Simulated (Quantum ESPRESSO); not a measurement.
Here is a Quantum ESPRESSO 7.5 calculation.

Contents of pw.in:

```
&CONTROL
  calculation = 'scf'
  prefix = 'pwscf'
  outdir = './tmp'
  pseudo_dir = './pseudo'
  tprnfor = .true.
  tstress = .true.
  disk_io = 'low'
/
&SYSTEM
  ibrav = 0
  nat = 2
  ntyp = 2
  ecutwfc = 75
  nbnd = 14
  input_dft = 'rscan'
  occupations = 'smearing'
  smearing = 'fd'
  degauss = 0.00367493
  nosym = .true.
/
&ELECTRONS
  conv_thr = 1d-08
  electron_maxstep = 120
  mixing_beta = 0.5
/
ATOMIC_SPECIES
As    74.9216 As_ONCV_PBE-1.2.upf
Al    26.9815 Al_ONCV_PBE-1.2.upf
CELL_PARAMETERS angstrom
   0.0000000000    2.8304000000    2.8304000000
   2.8304000000    0.0000000000    2.8304000000
   2.8304000000    2.8304000000    0.0000000000
ATOMIC_POSITIONS crystal
As     0.7500000000    0.7500000000    0.7500000000
Al     0.0000000000    0.0000000000    0.0000000000
K_POINTS automatic
6 6 6 0 0 0
```

Contents of pp_density.in:

```
&INPUTPP
  prefix = 'pwscf'
  outdir = './tmp'
  filplot = 'density.dat'
  plot_num = 0
/
&PLOT
  nfile = 1
  filepp(1) = 'density.dat'
  iflag = 3
  output_format = 6
  fileout = 'density.cube'
/
```

File pp_potential.in:

```
&INPUTPP
  prefix = 'pwscf'
  outdir = './tmp'
  filplot = 'potential.dat'
  plot_num = 11
/
&PLOT
  nfile = 1
  filepp(1) = 'potential.dat'
  iflag = 3
  output_format = 6
  fileout = 'potential.cube'
/
```

Contents of pp_elf.in:

```
&INPUTPP
  prefix = 'pwscf'
  outdir = './tmp'
  filplot = 'elf.dat'
  plot_num = 8
/
&PLOT
  nfile = 1
  filepp(1) = 'elf.dat'
  iflag = 3
  output_format = 6
  fileout = 'elf.cube'
/
```

Contents of bands.in:

```
&CONTROL
  calculation = 'bands'
  prefix = 'pwscf'
  outdir = './tmp'
  pseudo_dir = './pseudo'
  disk_io = 'low'
  verbosity = 'high'
/
&SYSTEM
  ibrav = 0
  nat = 2
  ntyp = 2
  ecutwfc = 75
  nbnd = 14
  input_dft = 'rscan'
  occupations = 'smearing'
  smearing = 'fd'
  degauss = 0.00367493
  nosym = .true.
/
&ELECTRONS
  conv_thr = 1d-08
  electron_maxstep = 120
  mixing_beta = 0.5
  diago_full_acc = .true.
  startingwfc = 'random'
/
ATOMIC_SPECIES
As    74.9216 As_ONCV_PBE-1.2.upf
Al    26.9815 Al_ONCV_PBE-1.2.upf
CELL_PARAMETERS angstrom
   0.0000000000    2.8304000000    2.8304000000
   2.8304000000    0.0000000000    2.8304000000
   2.8304000000    2.8304000000    0.0000000000
ATOMIC_POSITIONS crystal
As     0.7500000000    0.7500000000    0.7500000000
Al     0.0000000000    0.0000000000    0.0000000000
K_POINTS crystal
60
 0.0000000000  0.0000000000  0.0000000000 1
 0.0625000000  0.0000000000  0.0625000000 1
 0.1250000000  0.0000000000  0.1250000000 1
 0.1875000000  0.0000000000  0.1875000000 1
 0.2500000000  0.0000000000  0.2500000000 1
 0.3125000000  0.0000000000  0.3125000000 1
 0.3750000000  0.0000000000  0.3750000000 1
 0.4375000000  0.0000000000  0.4375000000 1
 0.5000000000  0.0000000000  0.5000000000 1
 0.5000000000  0.0625000000  0.5625000000 1
 0.5000000000  0.1250000000  0.6250000000 1
 0.5000000000  0.1875000000  0.6875000000 1
 0.5000000000  0.2500000000  0.7500000000 1
 0.4375000000  0.3125000000  0.7500000000 1
 0.3750000000  0.3750000000  0.7500000000 1
 0.3375000000  0.3375000000  0.6750000000 1
 0.3000000000  0.3000000000  0.6000000000 1
 0.2625000000  0.2625000000  0.5250000000 1
 0.2250000000  0.2250000000  0.4500000000 1
 0.1875000000  0.1875000000  0.3750000000 1
 0.1500000000  0.1500000000  0.3000000000 1
 0.1125000000  0.1125000000  0.2250000000 1
 0.0750000000  0.0750000000  0.1500000000 1
 0.0375000000  0.0375000000  0.0750000000 1
 0.0000000000  0.0000000000  0.0000000000 1
 0.0625000000  0.0625000000  0.0625000000 1
 0.1250000000  0.1250000000  0.1250000000 1
 0.1875000000  0.1875000000  0.1875000000 1
 0.2500000000  0.2500000000  0.2500000000 1
 0.3125000000  0.3125000000  0.3125000000 1
 0.3750000000  0.3750000000  0.3750000000 1
 0.4375000000  0.4375000000  0.4375000000 1
 0.5000000000  0.5000000000  0.5000000000 1
 0.5250000000  0.4500000000  0.5250000000 1
 0.5500000000  0.4000000000  0.5500000000 1
 0.5750000000  0.3500000000  0.5750000000 1
 0.6000000000  0.3000000000  0.6000000000 1
 0.6250000000  0.2500000000  0.6250000000 1
 0.5833333333  0.2500000000  0.6666666667 1
 0.5416666667  0.2500000000  0.7083333333 1
 0.5000000000  0.2500000000  0.7500000000 1
 0.5000000000  0.2857142857  0.7142857143 1
 0.5000000000  0.3214285714  0.6785714286 1
 0.5000000000  0.3571428571  0.6428571429 1
 0.5000000000  0.3928571429  0.6071428571 1
 0.5000000000  0.4285714286  0.5714285714 1
 0.5000000000  0.4642857143  0.5357142857 1
 0.5000000000  0.5000000000  0.5000000000 1
 0.4821428571  0.4821428571  0.5357142857 1
 0.4642857143  0.4642857143  0.5714285714 1
 0.4464285714  0.4464285714  0.6071428571 1
 0.4285714286  0.4285714286  0.6428571429 1
 0.4107142857  0.4107142857  0.6785714286 1
 0.3928571429  0.3928571429  0.7142857143 1
 0.3750000000  0.3750000000  0.7500000000 1
 0.6250000000  0.2500000000  0.6250000000 1
 0.5937500000  0.1875000000  0.5937500000 1
 0.5625000000  0.1250000000  0.5625000000 1
 0.5312500000  0.0625000000  0.5312500000 1
 0.5000000000  0.0000000000  0.5000000000 1
```

Potentials or basis: SG15 PBE 1.2.

Launch:

```bash
$ OMP_NUM_THREADS=1 pw.x -in pw.in > pw.out
$ OMP_NUM_THREADS=1 pp.x -in pp_density.in > pp_density.out
$ OMP_NUM_THREADS=1 pp.x -in pp_potential.in > pp_potential.out
$ OMP_NUM_THREADS=1 pp.x -in pp_elf.in > pp_elf.out
$ OMP_NUM_THREADS=1 pw.x -in bands.in > bands.out
```

Question: Predict the pressure.

Answer: 1.9 GPa.

Question: Estimate the band gap on the k mesh.

Answer: 1.68 eV, indirect (least direct gap 2.46 eV).

Question: Predict the band gap along the path.

Answer: 1.68 eV, indirect (least direct gap 2.46 eV).

Levels at the corners of the path, in eV from the valence-band top:
```
point  band 5  band 6  band 7  band 8  band 9  band 10  band 11  band 12
    Γ  -12.42    0.00    0.00    0.00    2.46     4.69     4.69     4.69
    X  -10.37   -5.61   -2.25   -2.25    1.68     2.58    11.15    11.15
    W  -10.34   -5.24   -3.29   -2.91    4.65     6.10     6.21     6.52
    K  -10.40   -5.33   -3.53   -1.87    2.52     5.37     8.77     9.01
    Γ  -12.42    0.00    0.00    0.00    2.46     4.69     4.69     4.69
    L  -10.94   -5.76   -0.85   -0.85    2.49     5.05     5.05     8.32
    U  -10.40   -5.33   -3.53   -1.87    2.52     5.37     8.77     9.01
    W  -10.34   -5.24   -3.29   -2.91    4.65     6.10     6.21     6.52
    L  -10.94   -5.76   -0.85   -0.85    2.49     5.05     5.05     8.32
    K  -10.40   -5.33   -3.53   -1.87    2.52     5.37     8.77     9.01
    U  -10.40   -5.33   -3.53   -1.87    2.52     5.37     8.77     9.01
    X  -10.37   -5.61   -2.25   -2.25    1.68     2.58    11.15    11.15
```

Caveat: the potentials were made for another functional, which shifts forces and pressure.

Cost: the rSCAN band structure behind this (2 atoms in its input) took 6.5 min of wall time on one thread of Intel Xeon Platinum 8223CL (Skylake/Cascade Lake). The host was shared, so the time is rough.
